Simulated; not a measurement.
# YAsO4: relaxation

input.yaml:

```yaml
crystal:
  lattice:
    - [-3.48021, 3.48021, 3.166537]
    - [3.48021, -3.48021, 3.166537]
    - [3.48021, 3.48021, -3.166537]
  atoms:
    - { symbol: "Y", position: [0.0, 0.0, 0.0] }
    - { symbol: "Y", position: [0.75, 0.25, 0.5] }
    - { symbol: As, position: [0.5, 0.5, 0.0] }
    - { symbol: As, position: [0.25, 0.75, 0.5] }
    - { symbol: O, position: [0.477, 0.301, 0.176] }
    - { symbol: O, position: [0.051, 0.375, 0.324] }
    - { symbol: O, position: [0.125, 0.301, 0.824] }
    - { symbol: O, position: [0.051, 0.727, 0.676] }
    - { symbol: O, position: [0.273, 0.949, 0.324] }
    - { symbol: O, position: [0.699, 0.523, 0.824] }
    - { symbol: O, position: [0.625, 0.949, 0.676] }
    - { symbol: O, position: [0.699, 0.875, 0.176] }
  symmetry: { tolerance: 0.0003 }
kpoints:
  mp_grid: { grid: [5, 5, 5], shift: [0, 0, 0] }
magnetization:
  spin_polarized: false
scf:
  occupations: { method: cold, width: 0.0289 }
  lower_state_search: "off"
hamiltonian:
  pseudopotentials: { kind: paw }
  xc: r2scan
basis:
  ecutwfc: 500
  fft_grid_basis: typed
relax:
  max_steps: 80
  cell: { p_target: 0.0 }
  f_tol: 0.03
output:
  forces: true
  stress: true
  eigenvalues: true
  bader: true
  populations: true
  elf: true
  write_potential: true
  volumetric_format: npy
  dos:
    e_range: [-12, 8]
    de: 0.05
    projected: { site_lists: { As: [As], O: [O], "Y": ["Y"] } }
checkpoint:
  read: saved_state
```

The command:

```bash
dft run input.yaml --threads 2 --pin off --max-ram 3584MiB --backend cpu --events-out ev --progress --plain --runs-dir out
```

Origin of the cell: a database entry, scaled a little.

The saved state is a converged single point of the same cell.

Steps («new basis» is an SCF on plane waves selected anew at the same cell):

```json
{"step": "1", "ΔF (meV/atom)": "0.0", "max force component (eV/Å)": "2.780", "P (GPa)": "1.70", "volume (Å³)": "153.41", "SCF iterations": "5", "step was": "accepted"}
{"step": "2", "ΔF (meV/atom)": "-114.0", "max force component (eV/Å)": "0.938", "P (GPa)": "-7.23", "volume (Å³)": "164.64", "SCF iterations": "8", "step was": "accepted"}
{"step": "3", "ΔF (meV/atom)": "-137.8", "max force component (eV/Å)": "0.357", "P (GPa)": "0.21", "volume (Å³)": "158.65", "SCF iterations": "7", "step was": "accepted"}
{"step": "4", "ΔF (meV/atom)": "-139.8", "max force component (eV/Å)": "0.095", "P (GPa)": "0.17", "volume (Å³)": "157.63", "SCF iterations": "5", "step was": "accepted"}
{"step": "5", "ΔF (meV/atom)": "-140.3", "max force component (eV/Å)": "0.021", "P (GPa)": "0.01", "volume (Å³)": "157.45", "SCF iterations": "5", "step was": "accepted"}
{"step": "6", "ΔF (meV/atom)": "-140.4", "max force component (eV/Å)": "0.008", "P (GPa)": "0.01", "volume (Å³)": "157.27", "SCF iterations": "5", "step was": "accepted"}
{"step": "7", "ΔF (meV/atom)": "-140.5", "max force component (eV/Å)": "0.008", "P (GPa)": "0.00", "volume (Å³)": "157.27", "SCF iterations": "6", "step was": "new basis"}
```

Step 1, with forces in eV/Å:

```xyz
12
Lattice="-3.480 3.480 3.167 3.480 -3.480 3.167 3.480 3.480 -3.167" Properties=species:S:1:pos:R:3:forces:R:3 pbc="T T T" step=1
Y     0.000    0.000    0.000    0.000    0.000    0.000
Y     0.000    3.480    1.583    0.000    0.000    0.000
As    0.000    0.000    3.167    0.000    0.000    0.000
As    3.480    0.000    1.583    0.000    0.000    0.000
O     0.000    1.225    1.906    0.000   -0.606    2.780
O     2.255    0.000    0.323    0.606    0.000    2.780
O     3.480    2.255   -1.260    0.000    0.606    2.780
O     4.705    0.000    0.323   -0.606    0.000    2.780
O     3.480   -1.225    2.844    0.000    0.606   -2.780
O     2.255    3.480    1.260    0.606    0.000   -2.780
O     3.480    1.225    2.844    0.000   -0.606   -2.780
O     1.225    0.000    4.427   -0.606    0.000   -2.780
```

Step 2, with forces in eV/Å:

```xyz
12
Lattice="-3.605 3.605 3.168 3.605 -3.605 3.168 3.605 3.605 -3.168" Properties=species:S:1:pos:R:3:forces:R:3 pbc="T T T" step=2
Y     0.000    0.000    0.000    0.000    0.000    0.000
Y     0.000    3.605    1.584    0.000    0.000    0.000
As    0.000    0.000    3.168    0.000    0.000    0.000
As    3.605    0.000    1.584    0.000    0.000    0.000
O     0.000    1.285    2.012    0.000   -0.599    0.938
O     2.319    0.000    0.428    0.599    0.000    0.938
O     3.605    2.319   -1.156    0.000    0.599    0.938
O     4.890    0.000    0.428   -0.599    0.000    0.938
O     3.605   -1.285    2.740    0.000    0.599   -0.938
O     2.319    3.605    1.156    0.599    0.000   -0.938
O     3.605    1.285    2.740    0.000   -0.599   -0.938
O     1.285    0.000    4.324   -0.599    0.000   -0.938
```

Step 3, with forces in eV/Å:

```xyz
12
Lattice="-3.557 3.557 3.134 3.557 -3.557 3.134 3.557 3.557 -3.134" Properties=species:S:1:pos:R:3:forces:R:3 pbc="T T T" step=3
Y     0.000    0.000    0.000    0.000    0.000    0.000
Y     0.000    3.557    1.567    0.000    0.000    0.000
As    0.000    0.000    3.134    0.000    0.000    0.000
As    3.557    0.000    1.567    0.000    0.000    0.000
O     0.000    1.271    2.031    0.000    0.357   -0.069
O     2.287    0.000    0.464   -0.357    0.000   -0.069
O     3.557    2.287   -1.103    0.000   -0.357   -0.069
O     4.828    0.000    0.464    0.357    0.000   -0.069
O     3.557   -1.271    2.671    0.000   -0.357    0.069
O     2.287    3.557    1.103   -0.357    0.000    0.069
O     3.557    1.271    2.671    0.000    0.357    0.069
O     1.271    0.000    4.238    0.357    0.000    0.069
```

Step 4, with forces in eV/Å:

```xyz
12
Lattice="-3.545 3.545 3.135 3.545 -3.545 3.135 3.545 3.545 -3.135" Properties=species:S:1:pos:R:3:forces:R:3 pbc="T T T" step=4
Y     0.000    0.000    0.000    0.000    0.000    0.000
Y     0.000    3.545    1.567    0.000    0.000    0.000
As    0.000    0.000    3.135    0.000    0.000    0.000
As    3.545    0.000    1.567    0.000    0.000    0.000
O     0.000    1.279    2.036    0.000    0.095    0.020
O     2.267    0.000    0.468   -0.095    0.000    0.020
O     3.545    2.267   -1.099    0.000   -0.095    0.020
O     4.824    0.000    0.468    0.095    0.000    0.020
O     3.545   -1.279    2.667    0.000   -0.095   -0.020
O     2.267    3.545    1.099   -0.095    0.000   -0.020
O     3.545    1.279    2.667    0.000    0.095   -0.020
O     1.279    0.000    4.234    0.095    0.000   -0.020
```

Step 5, with forces in eV/Å:

```xyz
12
Lattice="-3.540 3.540 3.141 3.540 -3.540 3.141 3.540 3.540 -3.141" Properties=species:S:1:pos:R:3:forces:R:3 pbc="T T T" step=5
Y     0.000    0.000    0.000    0.000    0.000    0.000
Y     0.000    3.540    1.571    0.000    0.000    0.000
As    0.000    0.000    3.141    0.000    0.000    0.000
As    3.540    0.000    1.571    0.000    0.000    0.000
O     0.000    1.282    2.044    0.000    0.021    0.011
O     2.258    0.000    0.474   -0.021    0.000    0.011
O     3.540    2.258   -1.097    0.000   -0.021    0.011
O     4.822    0.000    0.474    0.021    0.000    0.011
O     3.540   -1.282    2.668    0.000   -0.021   -0.011
O     2.258    3.540    1.097   -0.021    0.000   -0.011
O     3.540    1.282    2.668    0.000    0.021   -0.011
O     1.282    0.000    4.238    0.021    0.000   -0.011
```

Step 7, with forces in eV/Å:

```xyz
12
Lattice="-3.533 3.533 3.149 3.533 -3.533 3.149 3.533 3.533 -3.149" Properties=species:S:1:pos:R:3:forces:R:3 pbc="T T T" step=7
Y     0.000    0.000    0.000    0.000    0.000    0.000
Y     0.000    3.533    1.575    0.000    0.000    0.000
As    0.000    0.000    3.149    0.000    0.000    0.000
As    3.533    0.000    1.575    0.000    0.000    0.000
O     0.000    1.282    2.052    0.000    0.008   -0.003
O     2.252    0.000    0.478   -0.008    0.000   -0.003
O     3.533    2.252   -1.097    0.000   -0.008   -0.003
O     4.815    0.000    0.478    0.008    0.000   -0.003
O     3.533   -1.282    2.672    0.000   -0.008    0.003
O     2.252    3.533    1.097   -0.008    0.000    0.003
O     3.533    1.282    2.672    0.000    0.008    0.003
O     1.282    0.000    4.246    0.008    0.000    0.003
```

| Item | Value |
| --- | --- |
| Free energy lowered by | 140.5 meV/atom |
| Volume change | 2.52 % |
| Final pressure | 0.00 GPa |
| Relaxation steps listed | 7 |

Caveats: the database entry stands far from equilibrium and may be faulty; the relaxation held the start's symmetry, so the end may be a saddle point.

It ran for 240 s of wall time on 2 CPU thread(s) of a shared host, from a saved density.
